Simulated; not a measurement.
## LiMg: computed properties

Theory: DFT r2SCAN, scalar-relativistic, plane waves, PAW.

Settings: cutoff 500 eV, Γ-centred mesh 14×14×10 on the computed 4-atom cell, Gaussian smearing of 0.10 eV; no spin polarisation.

The structure is relaxed at this level of theory with its symmetry kept. Whether it is the stable form of this composition wasn't checked.

```cif
data_structure
_symmetry_space_group_name_H-M 'C2/m'
_symmetry_Int_Tables_number 12
_cell_length_a 10.8543
_cell_length_b 3.4371
_cell_length_c 4.8894
_cell_angle_alpha 90.000
_cell_angle_beta 116.537
_cell_angle_gamma 90.000
_cell_volume 163.19
loop_
_atom_site_label
_atom_site_type_symbol
_atom_site_symmetry_multiplicity
_atom_site_Wyckoff_symbol
_atom_site_fract_x
_atom_site_fract_y
_atom_site_fract_z
_atom_site_occupancy
Li1 Li 4 i 0.63369 0.00000 0.88302 1
Mg1 Mg 4 i 0.88389 0.00000 0.63435 1
```

Formation energy from the elements' standard states (uncorrected)?

-0.054 eV/atom.

Density of states at the Fermi level?

1.53 states/eV per cell.

Bader charges (e)?

Li (2 in the cell) 0.83, Mg (2 in the cell) -0.83.

Cost: 1 run of about 4.9 core-minutes, on Arm Neoverse V1 (shared hosts).